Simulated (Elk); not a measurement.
NbAgO3:

```
Ag Nb O
1.0
     4.02399    0.00000    0.00000
     0.00000    4.02399    0.00000
     0.00000    0.00000    4.02399
Ag Nb O
1 1 3
Direct
  0.50000 0.50000 0.50000
  0.00000 0.00000 0.00000
  0.00000 0.00000 0.50000
  0.00000 0.50000 0.00000
  0.50000 0.00000 0.00000
```

The cell comes from a database or a generator and needn't be the stable form of this composition.

Base run:

| Quantity | Value |
| --- | --- |
| Program | Elk 11.2.3 (patched build) |
| Functional | LDA |
| Potentials or basis | APW+lo |
| rgkmax | 8 |
| k mesh | 7 × 7 × 7 |
| Occupations | fermi-dirac, width 0.05 eV |
| Spin | no spin polarisation |

Its results: band gap on the k mesh 1.38 eV, indirect (least direct gap 1.56 eV).

The run is repeated on the same cell with these changes: functional from LDA to TB-mBJ. What comes out?

Band gap on the k mesh 1.72 eV, direct.

Caveats: this is a model potential without an energy functional, so only levels have meaning (some runs).

A k mesh can miss the band edges.

Wall time of the runs with 5 atoms in the input: LDA band structure, 1.9 min; TB-mBJ band structure, 6.3 min. They ran on 8 threads of Intel Xeon at 2.5 GHz (Skylake/Cascade Lake). Launch command: `OMP_NUM_THREADS=8 elk`. Each time covers all that its run computed. The hosts were shared, so the times are rough.
